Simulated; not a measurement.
The cell is the one relaxed in the Materials Project (mp-11809), not relaxed further here; entries there can be hypothetical.

An input for TiAl2 and the output that it gave: DFT, r2SCAN, all-electron LAPW, scalar-relativistic.

Command: `dft run input.yaml --threads 2 --pin off --max-ram 6144MiB --backend cpu --events-out ev --progress --plain --runs-dir out` The run took 2.6 min on 2 threads of Arm Neoverse N1 (shared host), peak memory 1.1 GiB.

```yaml
crystal:
  lattice:
    - [1.9554675547, -6.0377694237, 0.0]
    - [1.9554675547, 6.0377694237, 0.0]
    - [0.0, 0.0, 3.98894172]
  atoms:
    - { symbol: Ti, position: [0.84334424, 0.15665576, 0.0] }
    - { symbol: Ti, position: [0.15665576, 0.84334424, 0.0] }
    - { symbol: Al, position: [0.5, 0.5, 0.0] }
    - { symbol: Al, position: [0.0, 0.0, 0.5] }
    - { symbol: Al, position: [0.67234982, 0.32765018, 0.5] }
    - { symbol: Al, position: [0.32765018, 0.67234982, 0.5] }
kpoints:
  mp_grid: { grid: [8, 8, 7] }
  band_path:
    path:
      - [0.0, 0.0, 0.0]
      - [-0.5, 0.5, 0.0]
      - [-0.2762233511, 0.7237766489, 0.0]
      - [0.2762233511, 0.2762233511, 0.0]
      - [0.0, 0.0, 0.0]
      - [0.0, 0.0, 0.5]
      - [0.2762233511, 0.2762233511, 0.5]
      - [-0.2762233511, 0.7237766489, 0.5]
      - [-0.5, 0.5, 0.5]
    npoints: 14
scf:
  occupations: { method: fermi_dirac, width: 0.05 }
hamiltonian:
  xc: r2scan
  pseudopotentials: { kind: all_electron, lapw: { basis_error: 0.0005 } }
output:
  forces: true
  stress: true
  eigenvalues: true
  fatbands: true
  populations: true
  dos: { projected: true, de: 0.2, e_range: [-14, 8] }
```

The log:

```
Ti: projections on atomic orbitals take those of the free atom 1s2 2s2 2p6 3s2 3p6 3d2 4s2, of charge +0.00 (hamiltonian.pseudopotentials.projection_atoms)
Al: projections on atomic orbitals take those of the free atom 1s2 2s2 2p6 3s2 3p1, of charge +0.00 (hamiltonian.pseudopotentials.projection_atoms)
LAPW: plane waves up to 7.737 Å⁻¹, error target 5.0e-4 eV per atom; small_component_spin mean_spin; Al in spheres of 1.233 Å, 11 of its electrons in bands, Dirac shells []; Ti in spheres of 1.488 Å, 12 of its electrons in bands, Dirac shells []
Engine: dft
Pseudopotentials: kind: all_electron
Pseudopotential: Ti, LAPW, valence charge 12, Koelling and Harmon's equation, gaussian nucleus
Pseudopotential: Al, LAPW, valence charge 11, Koelling and Harmon's equation, gaussian nucleus
Functional definition: r2SCAN
  parameter k0 = 0.174
  parameter k1 = 0.065
  parameter a1 = 4.9479
  exchange = r2scan_x(k0 = k0, k1 = k1, a1 = a1)
  correlation = r2scan_c
Crystal: 6 atoms, lattice volume = 94.192 Å³
Basis set: ecut = 228.07873583136487 eV, 743 PW (Γ), FFT grids on a1+a2, a2, a3, exchange–correlation at level 3
Bands: 41, of which v1, the nominal top of the filled ones, is band 34 counted from 1 (33 counted from 0)
Symmetry: 8 space group operations
Space group: Cmmm (ITA 65), of the structure as read, at distance tolerance 4.5e-5 Å
k-points: 84 of 448
Non-local potential: Ti, projectors of the file, none
Non-local potential: Al, projectors of the file, none
Initial density: superposition of atomic densities (chi_scale 0.1, normalization cell, long waves kept (reshape's long-wave potential 0.00 eV rms))
Initial wavefunctions: plane waves of lowest kinetic energy (no species holds an atomic orbital)
Functional: x = r2scan, c = r2scan; τ floored in thin density (d = 2e-4 eV/Å³)
iter 1 solved again at ethr=8.97e-4 eV; its pass at ethr=1.00e-1 eV (dr2=6.10e-1 eV) is discarded
SCF iter   1: F=—  HF=-72922.266104 eV  |F-HF|=—  |Δ(HF+E_count)|=         —  Δρ=2.18e-2  dr2=6.11e-1  dr2_τ=7.05e-2  ethr=8.97e-4  ⟨swp⟩=2.2  Hψ=24015  notcnv=0
preconditioner: auto → Kerker (q_TF=auto, 2.584 Å⁻¹)  [metal: Δε(μ)=0.011 eV  Ē_g=5.543 eV  σ=0.050 eV  W_gap=0.05  n_scr=26 (ndim 8)  ℏωp=17.1 eV  f_vac=0.000  D(μ)=2.10/eV (n_scr^D=12)]
SCF iter   2: F=—  HF=-72922.482066 eV  |F-HF|=—  |Δ(HF+E_count)|=   2.16e-1  Δρ=2.00e-2  dr2=1.27e0  dr2_τ=2.88e-1  ethr=8.97e-4  ⟨swp⟩=3.0  Hψ=11026  notcnv=0
SCF iter   3: F=—  HF=-72922.333953 eV  |F-HF|=—  |Δ(HF+E_count)|=   1.48e-1  Δρ=1.22e-2  dr2=2.80e-1  dr2_τ=7.22e-3  ethr=8.97e-4  ⟨swp⟩=2.9  Hψ=10708  notcnv=0
SCF iter   4: F=—  HF=-72922.309464 eV  |F-HF|=—  |Δ(HF+E_count)|=   2.45e-2  Δρ=4.49e-3  dr2=4.17e-2  dr2_τ=3.96e-3  ethr=4.11e-4  ⟨swp⟩=2.0  Hψ=10486  notcnv=0
iter 5 solved again at ethr=2.60e-6 eV; its pass at ethr=6.14e-5 eV (dr2=1.77e-3 eV) is discarded
SCF iter   5: F=—  HF=-72922.302299 eV  |F-HF|=—  |Δ(HF+E_count)|=         —  Δρ=8.19e-4  dr2=1.76e-3  dr2_τ=2.77e-4  ethr=2.60e-6  ⟨swp⟩=2.0  Hψ=17480  notcnv=0
the basis was enlarged: its passes take 9.6 MiB over the memory plan, 2 of 2 planned eigensolver slots
SCF iter   6: F=—  HF=-72922.302325 eV  |F-HF|=—  |Δ(HF+E_count)|=   2.64e-5  Δρ=3.04e-4  dr2=1.45e-4  dr2_τ=2.29e-5  ethr=2.58e-6  ⟨swp⟩=3.0  Hψ=10358  notcnv=0
SCF iter   7: F=—  HF=-72922.302420 eV  |F-HF|=—  |Δ(HF+E_count)|=   9.42e-5  Δρ=1.30e-4  dr2=1.84e-5  dr2_τ=3.56e-7  ethr=2.13e-7  ⟨swp⟩=3.0  Hψ=10600  notcnv=0
SCF iter   8: F=—  HF=-72922.302453 eV  |F-HF|=—  |Δ(HF+E_count)|=   3.36e-5  Δρ=4.09e-5  dr2=2.66e-6  dr2_τ=2.30e-7  ethr=2.70e-8  ⟨swp⟩=3.0  Hψ=10795  notcnv=0
SCF iter   9: F=—  HF=-72922.302455 eV  |F-HF|=—  |Δ(HF+E_count)|=   1.34e-6  Δρ=1.66e-5  dr2=3.91e-7  dr2_τ=3.13e-7  ethr=3.91e-9  ⟨swp⟩=3.0  Hψ=10551  notcnv=0
SCF iter  10: F=-72922.302455 eV  HF=-72922.302455 eV  |F-HF|=4.71e-9  |Δ(HF+E_count)|=   2.90e-8  Δρ=4.26e-6  dr2=2.55e-8  dr2_τ=4.63e-9  ethr=5.75e-10  ⟨swp⟩=3.0  Hψ=10607  notcnv=0
SCF 1 converged in 10 iterations: F = -72922.302455 eV  dr2 = 2.55e-8
the search or the solves at the SCF's close seem to have found levels that the self-consistency loop had missed (the run counts 1). By its estimate they hold under 1e-12 electrons; where the run keeps them, the occupations were computed again with them
NSCF: frozen V_eff on 113 k-points
SCF converged after 10 iterations
Free energy (F): -72922.302455 eV
Harris-Foulkes:  -72922.302455 eV  (|F-HF|=4.71e-9)
Internal energy: -72922.282698 eV  (E = F + TS)
E sigma→0 (E₀):  -72922.292576 eV
Entropy (-TS):   -0.019757 eV (-3.293 meV/atom)
Fermi energy:    11.932087 eV
--- Per-component energies (eV) ---
  E_band       = -2345.993789
  E_kinetic    = 73424.365099
  E_xc         = -4354.194192
  E_electrostatic = -141992.453605  (all electrons and nuclei)
  E_smearing   = -0.019757  (= −TS)
  E_closure    = 0.000000  (closes the sum)
  Σ components = -72922.302455   (vs F -72922.302455, Δ=0.00e0)
  Basis errors (estimates in eV, not in F): energy 1.3e-4 per atom: plane waves 1.1e-4 (5.8e-5 summed), levels above the bands 4.9e-26, relativity 3.4e-8, radial functions 2.4e-5, core shells 1.4e-8; eigenvalues (radial functions only) 3.8e-7; not estimated: angular momenta, meshes, grids; target (lapw.basis_error) 5.0e-4; muffin-tin radii Al 1.233 Å, Ti 1.488 Å
--- Forces (eV/Å), atoms counted from 1 ---
  atom   1  Ti     0.00000000    -0.03527277     0.00000000
  atom   2  Ti     0.00000000     0.03527277     0.00000000
  atom   3  Al     0.00000000     0.00000000     0.00000000
  atom   4  Al    -0.00000000    -0.00000000     0.00000000
  atom   5  Al     0.00000000    -0.02267163    -0.00000000
  atom   6  Al     0.00000000     0.02267163     0.00000000
  max |Σ_I F_I| component: 3.94e-31 eV/Å
--- Stress (GPa, compression-positive) ---
        0.233581      -0.000000       0.000000
       -0.000000      -0.074793       0.000000
        0.000000       0.000000       0.226917
  P = ⅓ Tr σ = 0.1286 GPa (1.286 kbar)
--- Band table (eV; the first three rows and the last of 84) ---
  k-point 0: bands = ["-94.4840", "-94.4776", "-94.3701", "-94.3680", "-54.1958", "-54.1945", "-54.1668", "-54.1522", "-54.1491", "-54.1462", "-54.0787", "-54.0678", "-54.0634", "-54.0517", "-54.0347", "-54.0326", "-47.1598", "-47.1274", "-22.4647", "-22.4288", "-22.4184", "-22.3940", "-22.2877", "-22.2458", "1.2111", "5.4901", "5.5666", "9.6229", "9.8817", "10.1401", "10.1527", "11.1220", "11.2909", "11.4734", "12.3430", "12.5117", "12.7571", "13.0176", "13.1205", "15.1248", "15.2116"]
  k-point 1: bands = ["-94.4839", "-94.4776", "-94.3701", "-94.3680", "-54.1956", "-54.1942", "-54.1667", "-54.1522", "-54.1493", "-54.1465", "-54.0786", "-54.0678", "-54.0634", "-54.0517", "-54.0347", "-54.0326", "-47.1596", "-47.1273", "-22.4688", "-22.4320", "-22.4179", "-22.3937", "-22.2874", "-22.2456", "1.4174", "5.5899", "5.7573", "8.0856", "10.0744", "10.2465", "10.2508", "11.0778", "11.2397", "11.9293", "12.0210", "12.3272", "12.7794", "13.2008", "13.6732", "15.2823", "15.3300"]
  k-point 2: bands = ["-94.4838", "-94.4778", "-94.3701", "-94.3680", "-54.1951", "-54.1937", "-54.1666", "-54.1523", "-54.1498", "-54.1471", "-54.0785", "-54.0679", "-54.0633", "-54.0517", "-54.0349", "-54.0326", "-47.1591", "-47.1270", "-22.4780", "-22.4392", "-22.4167", "-22.3930", "-22.2870", "-22.2451", "2.0191", "5.7202", "6.3050", "6.4412", "9.5253", "9.7182", "10.5444", "10.6136", "11.7303", "11.8796", "12.2747", "12.3686", "12.6985", "13.3448", "14.4812", "14.6571", "15.0190"]
  k-point 83: bands = ["-94.4837", "-94.4779", "-94.3701", "-94.3680", "-54.1947", "-54.1932", "-54.1665", "-54.1524", "-54.1503", "-54.1476", "-54.0783", "-54.0681", "-54.0632", "-54.0519", "-54.0348", "-54.0327", "-47.1579", "-47.1277", "-22.4830", "-22.4472", "-22.3988", "-22.3938", "-22.2852", "-22.2621", "3.5148", "4.3328", "5.1150", "6.8819", "9.6354", "9.7200", "9.8447", "10.9528", "12.0657", "12.6846", "12.9196", "13.3433", "13.3962", "13.6953", "14.1445", "14.1932", "14.5679"]
--- Löwdin populations: 6 sites ---
  site symbol       q [e]
     0     Ti     21.4355
     1     Ti     21.4355
     2     Al     13.1615
     3     Al     13.1935
     4     Al     13.2735
     5     Al     13.2735
  spilling = 0.002366 (of n_electrons = 96.000000)
```
